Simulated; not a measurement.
# FeO2 (R-3m): further runs

The runs below take FeO2 through projected density of states, with PBEsol, PBEsol+U.

Program: an electronic-structure code. These are calculated values, not measurements. Logs are shortened: lines on timing, memory, paths and dates and some standing lists are left out, and cuts for length are marked.

## 1. Starting point

Symmetry: R-3m, No. 166, trigonal system. Conventional cell: a = 2.992 Å, b = 2.992 Å, c = 14.763 Å, α = 90.00°, β = 90.00°, γ = 120.00°. Around Fe (site symmetry -3m) lie 6 O at 1.98 Å. O (site symmetry 3m) has 3 Fe at 1.98 Å as nearest neighbours.

The cell comes from a database or a generator and needn't be the stable form of this composition.

## 2. Projected density of states, PBEsol, collinear spin, ferromagnetic start

Input file input.yaml:

```yaml
crystal:
  lattice:
    - [1.4958539147, 0.8636316603, 4.9211385085]
    - [-1.4958539147, 0.8636316603, 4.9211385085]
    - [0.0, -1.7272633207, 4.9211385085]
  atoms:
    - { symbol: Fe, position: [0.5, 0.5, 0.5], spin: 3.0 }
    - { symbol: O, position: [0.232084, 0.232084, 0.232084] }
    - { symbol: O, position: [0.767916, 0.767916, 0.767916] }
hamiltonian:
  xc: pbesol
  pseudopotentials: { kind: paw }
magnetization:
  spin_polarized: true
kpoints:
  mp_grid: { grid: [10, 10, 10] }
scf:
  occupations: { method: fermi_dirac, width: 0.05 }
  n_extra_bands: 7
output:
  forces: true
  stress: true
  eigenvalues: true
  dos: { projected: true, de: 0.05, nscf_kmesh: { grid: [15, 15, 15] } }
```

Potentials or basis: built-in PAW.

Launch:

```sh
> dft run input.yaml --threads 2 --pin off --max-ram 5632MiB --backend cpu --events-out ev --progress --plain --runs-dir out
```

Log:

```text
Warning: RAYON_NUM_THREADS=2 ignored (pool sized by the plan → 2); use --threads N
basis.fft_grid_basis auto: the FFT boxes are laid along the combinations [[1, 0, -1], [0, 1, -1], [0, 0, 1]] of the cell's own vectors, 2.992, 2.992 and 5.215 Å long. The dense box has 20×20×36 points. Along the cell's own vectors, as sized, it would have 36×36×36, 3.24 times as many. Of the 12 symmetry operations that the crystal satisfies within crystal.symmetry.tolerance (time reversal apart; of a slab, those that keep its plane) the dense box along the cell's own vectors carries 12, and the one as laid loses 8 of those. basis.fft_grid_basis: typed keeps the cell's own vectors: state it where this run's energies or levels are differenced outside the engine with another run's, or held beside a run that keeps those vectors.
scf.n_extra_bands = 7 over 14 filled bands (N_el = 28.0): the run solves 21 bands
Engine: dft, aarch64-unknown-linux-gnu
Pseudopotentials: kind: paw
Pseudopotential: Fe, paw, valence charge 16, recommended cutoff 420 eV (normal), Fe.paw
Pseudopotential: O, paw, valence charge 6, recommended cutoff 420 eV (normal), O.paw
Functional definition: PBEsol
  exchange = pbesol_x
  correlation = pbesol_c
Crystal: 3 atoms, lattice volume = 38.145 Å³
Basis set: ecut = 420 eV, 707 PW (Γ), FFT grids on a1−a3, a2−a3, a3, exchange–correlation on 40×40×72 points (8 copies of the dense FFT grid, shifted against one another)
Bands: 21, of which v1, the nominal top of the filled ones, is band 14 counted from 1 (13 counted from 0)
Symmetry: 12 space group operations
Space group: R-3m (ITA 166), of the structure as read, at distance tolerance 3.4e-5 Å
Magnetic group: BNS 166.97 (UNI 1327), of the structure as read, at distance tolerance 3.4e-5 Å
k-points: 116 of 1000
Non-local potential: Fe, projectors of the file, l = 0: 3, l = 1: 2, l = 2: 3, l = 3: 1
Non-local potential: O, projectors of the file, l = 0: 2, l = 1: 2, l = 2: 1
PAW form: soft (Blöchl's): semilocal exchange-correlation on the pseudo side does not see the compensation charge
PAW frozen core: Fe, regenerated for the run's functional, and the local potential with it (the file was generated under x = pbe(κ = 0.804, μ = 0.2195149727645171), c = pbe(β = 0.06672455060314922))
PAW frozen core: O, regenerated for the run's functional, and the local potential with it (the file was generated under x = pbe(κ = 0.804, μ = 0.2195149727645171), c = pbe(β = 0.06672455060314922))
PAW one-centre angular grid: Fe, 590 points (default); XC on 64 Gauss nodes
PAW one-centre angular grid: O, 110 points (default); XC on 64 Gauss nodes
Initial density: superposition of atomic densities (chi_scale 0.1, normalization cell, long waves kept (reshape's long-wave potential 0.18 eV rms))
Starting moments: Σ|m| = 3 μB on 1 of 3 sites
Initial wavefunctions: pseudopotential atomic-orbital guess
Functional: x = pbesol(κ = 0.804, μ = 0.12345679012345678), c = pbesol(β = 0.046)
SCF iter   1: F=—  HF=-5568.447340 eV  |F-HF|=—  |Δ(HF+E_count)|=         —  Δρ=1.06e-1 (↑4.97e-2 ↓1.06e-1)  dr2=7.11e0  dr2_m=8.08e-1  M=2.000 μB ∫|m|=2.088 μB  β_m=0.30  ethr=3.10e-3  ⟨swp⟩=5.7  Hψ=21355  notcnv=0
Mixer restart at iter 1: flushing history
preconditioner: auto → none  [metal: Δε(μ)=0.012 eV  Ē_g=13.435 eV  σ=0.050 eV  W_gap=0.06  n_scr=16 (ndim 8)  ℏωp=26.9 eV  f_vac=0.181  D(μ)=3.99/eV (n_scr^D=48)  sad-step TF]
SCF iter   2: F=—  HF=-5568.644437 eV  |F-HF|=—  |Δ(HF+E_count)|=   1.97e-1  Δρ=4.57e-2 (↑4.15e-2 ↓4.57e-2)  dr2=1.03e0  dr2_m=4.39e-1  M=2.000 μB ∫|m|=2.105 μB  β_m=0.38  ethr=3.10e-3  ⟨swp⟩=3.7  Hψ=11713  notcnv=0  defer=281
SCF iter   3: F=—  HF=-5568.459623 eV  |F-HF|=—  |Δ(HF+E_count)|=   1.85e-1  Δρ=2.33e-2 (↑2.33e-2 ↓2.33e-2)  dr2=2.01e-1  dr2_m=1.27e-1  M=2.000 μB ∫|m|=2.087 μB  β_m=0.53  ethr=3.10e-3  ⟨swp⟩=2.3  Hψ=7963  notcnv=0  defer=238
SCF iter   4: F=—  HF=-5568.442141 eV  |F-HF|=—  |Δ(HF+E_count)|=   1.75e-2  Δρ=6.89e-3 (↑6.89e-3 ↓2.99e-3)  dr2=1.71e-2  dr2_m=3.73e-3  M=2.000 μB ∫|m|=2.068 μB  β_m=0.67  ethr=7.18e-4  ⟨swp⟩=2.7  Hψ=8809  notcnv=0  defer=235
SCF iter   5: F=—  HF=-5568.454036 eV  |F-HF|=—  |Δ(HF+E_count)|=   1.19e-2  Δρ=2.12e-3 (↑2.12e-3 ↓1.73e-3)  dr2=4.10e-3  dr2_m=2.84e-4  M=2.000 μB ∫|m|=2.062 μB  β_m=0.76  ethr=6.12e-5  ⟨swp⟩=2.9  Hψ=10688  notcnv=0  defer=230
SCF iter   6: F=—  HF=-5568.454109 eV  |F-HF|=—  |Δ(HF+E_count)|=   7.31e-5  Δρ=1.18e-3 (↑1.05e-3 ↓1.18e-3)  dr2=1.24e-3  dr2_m=2.82e-5  M=2.000 μB ∫|m|=2.059 μB  β_m=0.65  ethr=1.47e-5  ⟨swp⟩=2.3  Hψ=8465  notcnv=0  defer=230
SCF iter   7: F=—  HF=-5568.454007 eV  |F-HF|=—  |Δ(HF+E_count)|=   1.03e-4  Δρ=6.97e-4 (↑3.59e-4 ↓6.97e-4)  dr2=3.01e-4  dr2_m=2.07e-5  M=2.000 μB ∫|m|=2.058 μB  β_m=0.82  ethr=4.41e-6  ⟨swp⟩=2.3  Hψ=6191  notcnv=0  defer=230
SCF iter   8: F=—  HF=-5568.454022 eV  |F-HF|=—  |Δ(HF+E_count)|=   1.53e-5  Δρ=2.07e-4 (↑1.59e-4 ↓2.07e-4)  dr2=2.30e-5  dr2_m=4.87e-6  M=2.000 μB ∫|m|=2.057 μB  β_m=0.83  ethr=1.08e-6  ⟨swp⟩=2.2  Hψ=6045  notcnv=0  defer=230
SCF iter   9: F=—  HF=-5568.454018 eV  |F-HF|=—  |Δ(HF+E_count)|=   3.81e-6  Δρ=7.09e-5 (↑1.61e-5 ↓7.09e-5)  dr2=8.77e-7  dr2_m=4.34e-7  M=2.000 μB ∫|m|=2.057 μB  β_m=0.91  ethr=8.21e-8  ⟨swp⟩=2.3  Hψ=7337  notcnv=0  defer=230
SCF iter  10: F=—  HF=-5568.454019 eV  |F-HF|=—  |Δ(HF+E_count)|=   7.11e-7  Δρ=3.81e-5 (↑1.44e-5 ↓3.81e-5)  dr2=7.10e-7  dr2_m=8.89e-8  M=2.000 μB ∫|m|=2.057 μB  β_m=0.96  ethr=3.13e-9  ⟨swp⟩=2.1  Hψ=8015  notcnv=0  defer=230
SCF iter  11: F=—  HF=-5568.454019 eV  |F-HF|=—  |Δ(HF+E_count)|=   4.73e-8  Δρ=8.65e-6 (↑8.65e-6 ↓8.08e-6)  dr2=6.00e-8  dr2_m=4.05e-9  M=2.000 μB ∫|m|=2.057 μB  β_m=0.97  ethr=2.54e-9  ⟨swp⟩=2.4  Hψ=7575  notcnv=0  defer=230
SCF iter  12: F=-5568.454019 eV  HF=-5568.454019 eV  |F-HF|=5.77e-8  |Δ(HF+E_count)|=   1.46e-9  Δρ=8.84e-6 (↑5.30e-6 ↓8.84e-6)  dr2=6.30e-8  dr2_m=1.64e-9  M=2.000 μB ∫|m|=2.057 μB  ethr=2.14e-10  ⟨swp⟩=6.4  Hψ=20590  notcnv=0
SCF 1 converged in 12 iterations: F = -5568.454019 eV  dr2 = 6.30e-8
NSCF: frozen V_eff on 344 k-points
SCF converged after 12 iterations
Magnetization: 2.0000 μB (15.0000 up, 13.0000 down)
Absolute magnetization: 2.0591 μB (∫|ρ↑−ρ↓|, with the PAW one-centre terms)
Spin contamination: 0.0359 ħ² per cell (⟨S²⟩ above its minimum at these occupations)
Per-site moments (μB) at R_I (Å): [(1.7657715532241087, 0.8163098722788308), (0.02730178947715958, 0.8163098722788312), (0.027301789477159576, 0.8163098722788308)]
Free energy (F): -5568.454019 eV
Harris-Foulkes:  -5568.454019 eV  (|F-HF|=5.77e-8)
Internal energy: -5568.417283 eV  (E = F + TS)
E sigma→0 (E₀):  -5568.435651 eV
Entropy (-TS):   -0.036736 eV (-12.245 meV/atom)
Fermi energy:    5.748455 eV
--- Per-component energies (eV) ---
  E_band       = -463.368901
  E_kinetic    = 683.318229
  E_local      = -4505.092165  (includes V_loc(G=0)·N_el)
  E_nonlocal   = 313.596824
  E_hartree    = 1867.574671
  E_xc         = -258.121170
  E_vxc        = -332.107939  (∫ρ·V_xc dr)
  E_paw        = -1633.060022  (= ΣΔE_a)
  E_vpaw       = -358.250614  (= ΣTr[D̂ρ^β])
  E_aug_tail   = 0.005586  (compensation charges beyond the density's cutoff)
  E_ewald      = -2036.889013
  E_core_change = 0.249777  (= ΣΔE_core)
  E_smearing   = -0.036736  (= −TS)
  E_closure    = -0.000000  (closes the sum)
  Σ components = -5568.454019   (vs F -5568.454019, Δ=0.00e0)
--- Forces (eV/Å), atoms counted from 1 ---
  atom   1  Fe     0.00000000     0.00000000    -0.00000000
  atom   2  O      0.00000000     0.00000000    -1.63662373
  atom   3  O      0.00000000    -0.00000000     1.63662373
  max |Σ_I F_I| component: 0.00e0 eV/Å
--- Stress (GPa, compression-positive) ---
      -30.163998       0.000000       0.000000
        0.000000     -30.163998      -0.000000
        0.000000      -0.000000     -13.496282
  P = ⅓ Tr σ = -24.6081 GPa (-246.081 kbar)
--- Band table (eV; the first three rows and the last of 232) ---
  k-point 0 ↑: bands = ["-83.1828", "-49.4026", "-49.4026", "-49.0753", "-13.4258", "-11.5198", "0.0261", "0.0998", "0.0998", "3.1449", "3.1449", "4.0080", "4.0080", "4.2682", "4.8615", "7.3215", "7.3215", "11.4609", "14.9049", "18.2776", "23.0029"]
  k-point 1 ↑: bands = ["-83.1823", "-49.4080", "-49.4039", "-49.0745", "-13.3248", "-11.5401", "0.0690", "0.1596", "0.1824", "2.7783", "2.9013", "3.8721", "4.1763", "4.3967", "4.9058", "7.0515", "7.2607", "11.8998", "15.3135", "18.3224", "22.1046"]
  k-point 2 ↑: bands = ["-83.1810", "-49.4223", "-49.4073", "-49.0723", "-13.0465", "-11.5976", "0.0270", "0.4032", "0.5071", "1.9249", "2.5220", "3.7520", "4.3091", "4.5403", "4.8574", "6.5042", "7.1559", "13.0025", "16.2749", "18.4526", "20.5771"]
  k-point 115 ↓: bands = ["-81.0175", "-47.2699", "-47.2699", "-46.9883", "-13.2854", "-11.5619", "0.7803", "0.7803", "1.1099", "3.5142", "4.0091", "4.0091", "5.2536", "5.2536", "6.6415", "8.2740", "8.2740", "13.5958", "13.7740", "18.2230", "23.7617"]
```

Wall time 16 s (2 threads of Arm Neoverse V2, shared host); peak memory 0.47 GiB.

Results:

* Free energy: -5568.4540 eV
* Pressure: -24.6 GPa
* Largest force: 1.637 eV/Å
* Band gap on the k mesh: none (metal or under the smearing width)
* Net moment: 2.00 μB per cell
* Absolute moment: 2.06 μB per cell
* Site moments: Fe +1.77; O +0.03 μB
* Density of states at the Fermi level: 6.03 states/eV per cell

Forces in eV/Å, atoms in the order of the input:
```
Fe   0.000  0.000  0.000
O    0.000  0.000 -1.637
O    0.000  0.000  1.637
```

Stress tensor (GPa, compression positive):
```
-30.16   0.00   0.00
  0.00 -30.16   0.00
  0.00   0.00 -13.50
```

Levels at points of the mesh, in eV from the Fermi level:
Spin up:
```tsv
k point	band 13	band 14	band 15	band 16	band 17	band 18
(0.00, 0.00, 0.00)	-1.74	-1.48	-0.89	1.57	1.57	5.71
(0.00, 0.00, -0.50)	-2.33	-2.12	-1.59	0.76	1.47	10.91
(0.00, -0.50, -0.50)	-2.16	-2.14	-1.65	0.92	1.51	10.04
(-0.50, -0.50, -0.50)	-1.77	-1.77	-0.76	1.59	1.59	7.51
```
Spin down:
```csv
k point,band 10,band 11,band 12,band 13,band 14,band 15,band 16,band 17
"(0.00, 0.00, 0.00)",-1.71,-1.71,-1.36,-0.50,-0.50,0.86,2.51,2.51
"(0.00, 0.00, -0.50)",-3.38,-3.07,-2.22,-0.15,-0.06,0.26,1.82,2.39
"(0.00, -0.50, -0.50)",-3.12,-3.07,-2.04,-0.22,-0.05,0.25,1.92,2.43
"(-0.50, -0.50, -0.50)",-2.23,-1.74,-1.74,-0.49,-0.49,0.89,2.53,2.53
```

States per cell in windows of 1 eV (zero at the Fermi level; states under -8 eV left out):
```tsv
from (eV)	up	down	O 2p down	O 2p up	Fe 3d down	Fe 3d up	Fe 4s up	Fe 4s down
-8.0	0.00	0.00	0.00	0.00	0.00	0.00	0.00	0.00
-7.0	0.35	0.04	0.03	0.21	0.01	0.11	0.02	0.00
-6.0	1.91	1.21	0.85	1.05	0.29	0.79	0.03	0.04
-5.0	1.23	1.73	1.20	0.76	0.46	0.41	0.03	0.03
-4.0	1.44	1.60	1.19	0.77	0.36	0.63	0.01	0.01
-3.0	1.63	0.81	0.69	0.65	0.10	0.95	0.01	0.00
-2.0	2.23	0.60	0.56	1.17	0.03	1.02	0.01	0.00
-1.0	0.21	1.28	0.10	0.10	1.16	0.11	0.00	0.01
0.0	1.08	1.72	0.33	0.54	1.37	0.50	0.00	0.01
1.0	0.92	1.13	0.42	0.52	0.66	0.39	0.00	0.00
2.0	0.00	0.87	0.39	0.00	0.46	0.00	0.00	0.00
3.0	0.00	0.00	0.00	0.00	0.00	0.00	0.00	0.00
4.0	0.00	0.00	0.00	0.00	0.00	0.00	0.00	0.00
5.0	0.01	0.00	0.00	0.00	0.00	0.00	0.00	0.00
6.0	0.06	0.04	0.00	0.00	0.00	0.00	0.03	0.03
7.0	0.12	0.10	0.01	0.01	0.00	0.00	0.07	0.06
```

Caveat: the pressure holds a Pulay correction of +0.7 GPa for the finite cutoff; a cell with one magnetic atom can't hold antiferromagnetic order, which such compounds often take; semilocal functionals often make such compounds metallic where correlation or magnetic order opens a gap, which also shifts bond lengths; the PAW data sets come from PBE, with cores solved anew for the run's functional, which leaves a small shift of forces and pressure; forces of over 1 eV/Å show positions far from the minimum, so gaps and moduli don't describe the material at rest. With open d or f shells a metallic result of PBEsol can be an artefact of self-interaction; +U or a hybrid may open a gap.

(Part 1 of 2 ends here.)
